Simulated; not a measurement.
# Zone-centre phonons of TiOs at 25 GPa: input and output

Computed with DFT PBE, scalar-relativistic, plane waves, PAW.

It can be run as:
```bash
dft run input.yaml --threads 1 --pin off --backend cpu --events-out ev --progress --plain --runs-dir out  # memory cap (--max-ram) not shown
```

Input (bare energies are in eV):
```yaml
crystal:
  lattice:
    - [3.0083472382, 0.0, 0.0]
    - [0.0, 3.0083472382, 0.0]
    - [0.0, 0.0, 3.0083472382]
  atoms:
    - { symbol: Ti, position: [0.5, 0.5, 0.5] }
    - { symbol: Os, position: [0.0, 0.0, 0.0] }
basis:
  ecutwfc: 420
kpoints:
  mp_grid: { grid: [14, 14, 14] }
hamiltonian:
  xc: pbe
scf:
  occupations: { method: fermi_dirac, width: 0.15 }
output:
  eigenvalues: true
phonons:
  method: dfpt
  eigenvectors: true
```

Results section of the output:
```
--- Phonons (Γ-DFPT): 2 representative perturbations + reference, on 288 of 2744 k-points (Σ response iterations 6) ---
  k mesh reduced under 8 symmetry operations, with k and −k counted as one. Each operation leaves every solved perturbation unchanged. A smaller set is not used because it would not reduce the number of displacements ...
  ASR residual: 2.937e-4 → 0.000e0 eV/Å²; symmetrization residual: 1.076e-5 eV/Å²
  ASR residual per site (eV/Å²): 2.94e-4 2.63e-4
  Γ frequencies (cm⁻¹): 0.00 0.00 0.00 268.86 268.86 268.86
  non-analytic LO–TO correction: not included (Born effective charges unavailable; polar crystals: no LO–TO splitting at Γ)
```

In a metal, frequencies and elastic constants depend on the k mesh and the smearing, soft modes and shear constants most. Spin–orbit coupling is left out, which can shift energies with elements as heavy as these. Other phases may be more stable at this pressure.

Cost: the PBE phonon run behind this took 22 s of wall time on one thread (processor not recorded). The program was a development build.
